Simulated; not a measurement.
Lattice dynamics at Γ of AgNbO₃ (P4/mbm)

Perturbation theory with PBEsol in a PAW code on the PBEsol cell, ground state and force constants on a 4×4×6 mesh. No spin polarisation and no zero-point or thermal motion.

Space group P4/mbm (No. 127), tetragonal; conventional cell a = 5.500 Å, c = 3.952 Å, 11.95 Å³ an atom. Around Nb lie 6 O at 1.98–1.99 Å; around Ag lie 4 O at 2.49 Å; around O lie 2 Nb at 1.98 Å; around O lie 2 Nb at 1.99 Å and 2 Ag at 2.49 Å.

```
Nb Ag O
1.0
     5.50008    0.00000    0.00000
     0.00000    5.50008    0.00000
     0.00000    0.00000    3.95194
Nb Ag O
2 2 6
Cartesian
  2.7500 2.7500 0.0000
  0.0000 0.0000 0.0000
  2.7500 0.0000 1.9760
  0.0000 2.7500 1.9760
  2.7500 2.7500 1.9760
  0.0000 0.0000 1.9760
  4.4345 3.8157 0.0000
  1.0656 1.6844 0.0000
  3.8157 1.0656 0.0000
  1.6844 4.4345 0.0000
```

Optical modes without the longitudinal term (negative means imaginary):

| ω (cm⁻¹) | degeneracy | IR intensity, summed over the level ((D/Å)²/amu) |
| --- | --- | --- |
| -185 | 2 | 325.62 |
| -149 | 1 | 161.75 |
| -73 | 1 | 0.00 |
| 55 | 2 | 1.98 |
| 76 | 1 | 0.00 |
| 93 | 2 | 7.37 |
| 112 | 1 | 11.19 |
| 170 | 2 | 6.90 |
| 214 | 1 | 0.00 |
| 222 | 2 | 2.72 |
| 248 | 1 | 0.00 |
| 264 | 2 | 0.00 |
| 347 | 2 | 13.96 |
| 407 | 1 | 0.00 |
| 430 | 1 | 0.00 |
| 452 | 2 | 101.95 |
| 476 | 1 | 71.93 |
| 548 | 1 | 0.00 |
| 821 | 1 | 0.00 |

3 optical levels at Γ are imaginary (185i, 149i, 73i cm⁻¹, printed negative): the cell isn't a minimum and would distort. The program warns that the force constants, and all that is formed from them, aren't settled on this k mesh. Of the real levels 8 are infrared active, the strongest at 452 cm⁻¹.

The electronic dielectric tensor ε∞ is 8.97 along x and y, 8.93 along z. Born charges, averaged over directions: Nb +9.75, Ag +1.55, O -3.87 to -3.71 e.

For comparison, on the r2SCAN cell the mean ε∞ is 7.24 with r2SCAN (ground state on 4×4×6; least gap 1.36 eV), 8.38 with PBE (ground state on 4×4×6; least gap 1.06 eV).

Spin-orbit coupling is left out.

Cost: 8 timed runs behind this needed 8.1 s to 2.7 min of wall time each (median 26 s), on 4 threads of Intel Xeon Platinum 8259CL (Skylake/Cascade Lake). Among them: PBE band structure (10 atoms), 8.1 s; r2SCAN single point (10 atoms), 11 s; PBE relaxation (10 atoms), 22 s; PBEsol relaxation (10 atoms), 23 s; r2SCAN relaxation (10 atoms), 28 s; PBEsol phonon run, 2.7 min. Launch command: `dft run input.yaml --threads 4 --pin off --max-ram 7372MiB --backend cpu --events-out ev --progress --plain --runs-dir out`. The times give a sense of scale, and aren't a controlled comparison. The hosts were shared, and the program was a development build.
